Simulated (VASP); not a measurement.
**Ga2Pt: relaxation of cell and atoms with PBE**

Ga2Pt:

```
Ga Pt
1.0
     0.00000    2.95550    2.95550
     2.95550    0.00000    2.95550
     2.95550    2.95550    0.00000
Ga Pt
2 1
Direct
  0.25000 0.25000 0.25000
  0.75000 0.75000 0.75000
  0.00000 0.00000 0.00000
```

| Quantity | Value |
| --- | --- |
| Program | VASP 6.6.1 |
| Task | relaxation of cell and atoms |
| Functional | PBE |
| Potentials or basis | VASP PAW PBE potentials, release 64 (Ga_d, Pt) |
| Cutoff | 520 eV |
| k mesh | 10 × 10 × 10 |
| Occupations | gaussian, width 0.1 eV |
| Spin | no spin polarisation |
| Further INCAR settings | ALGO = Normal; EDIFF = 1e-06; IBRION = 2; EDIFFG = -0.01; NSW = 90; ISIF = 3 |

```
Relaxed volume                         : 18.10 Å³/atom
Relaxed cell                           : a = 4.251 Å, b = 4.251 Å, c = 4.251 Å, α = 60.00°, β = 60.00°, γ = 60.00°
Space group after relaxing (to 0.05 Å) : Fm-3m (No. 225)
Energy gained by relaxing              : 17.0 meV/atom
Ionic steps                            : 3
Pressure after relaxing                : -0.1 GPa
Band gap on the k mesh                 : none (metal or under the smearing width)
```

Step by step:
| step | energy change (eV) | largest force (eV/Å) | pressure (GPa) | volume (Å³) |
| --- | --- | --- | --- | --- |
| 1 | 0.0000 | 0.0000 | 6.46 | 51.63 |
| 2 | -0.0107 | 0.0000 | -4.37 | 57.00 |
| 3 | -0.0509 | 0.0000 | -0.06 | 54.31 |

Final structure:
```yaml
crystal:
  lattice:
    - [0.00000, 3.00575, 3.00575]
    - [3.00575, 0.00000, 3.00575]
    - [3.00575, 3.00575, 0.00000]
  atoms:
    - { symbol: Ga, position: [0.25000, 0.25000, 0.25000] }
    - { symbol: Ga, position: [0.75000, 0.75000, 0.75000] }
    - { symbol: Pt, position: [0.00000, 0.00000, 0.00000] }
```

Levels at points of the mesh, in eV from the Fermi level:
```csv
k point,band 14,band 15,band 16,band 17,band 18,band 19,band 20,band 21,band 22
"(0.00, 0.00, 0.00)",-4.76,-3.16,-3.16,-0.13,4.98,4.98,4.99,5.04,5.04
"(0.50, 0.00, 0.00)",-4.32,-3.26,-3.06,-3.06,1.28,1.28,2.94,3.69,5.20
"(0.50, 0.50, 0.00)",-3.36,-3.36,-2.96,-2.76,-1.69,-1.69,1.63,4.15,10.07
```

It took 92 s on 1 thread of Intel(R) Xeon(R) Platinum 8175M CPU @ 2.50GHz (Skylake/Cascade Lake), on a shared host, peak memory 0.21 GiB.

The run has no spin-orbit coupling, so splittings on Pt are missing. PBE usually gives volumes a little too large and moduli too small.
